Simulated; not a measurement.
# Which way does CdS + GeSe ⇌ CdSe + GeS run?

Plane-wave DFT with scalar-relativistic PAW potentials, cutoff 420 eV, Γ-centred meshes chosen by cell and gap, Gaussian smearing with energies taken to zero width. Every cell was relaxed (cell and atoms) in a run of its own, within the symmetry of its start. Functional: PBE.

Total energies hold large constants for each element; a whole number of eV per atom of each element is taken off below, which cancels in a balanced reaction.

```tsv
compound	lowest structure computed	structures tried	V (Å³/atom)	gap on mesh (eV)	E (eV per formula unit, common shift removed)
CdS	P6_3mc	8	26.05	1.11	-1.8301
GeSe	R3m	5	23.74	0.50	-0.5247
CdSe	F-43m	5	29.75	0.49	-1.7968
GeS	Pnma	7	22.03	1.24	-0.5819
```

**Question.** Work out the reaction energy at 0 K.

**Answer.** ΔE = E(CdSe) + E(GeS) − E(CdS) − E(GeSe) = -0.024 eV, or -2.3 kJ per mole of reaction (-6.0 meV/atom). The right side is lower: Cd takes Se and Ge takes S. The margin is under 15 meV/atom, within the error of the functional, so another functional could turn the sign. All four are computed as solids; where they are solids at ordinary conditions entropy changes little. A lower structure that wasn't tried would shift the value, and mixed crystals may lie lower than either side. This functional puts GeSe lowest in R3m, which isn't its usual phase at room temperature. This functional puts CdSe lowest in F-43m, which isn't its usual phase at room temperature.

Each cell of GeS holds layers, and where no dispersion correction was added their binding is poorly described.

Run times: 4 timed runs behind this (PBE cell relaxation; inputs of 2 to 8 atoms) needed 4 to 67 s of wall time each, on 2 to 4 threads of Arm Neoverse V1 or Arm Neoverse V2. Launch command of the longest: `dft run input.yaml --threads 4 --pin off --max-ram 8192MiB --backend cpu --events-out ev --progress --plain --runs-dir out`. The hosts were shared, and the program was a development build.
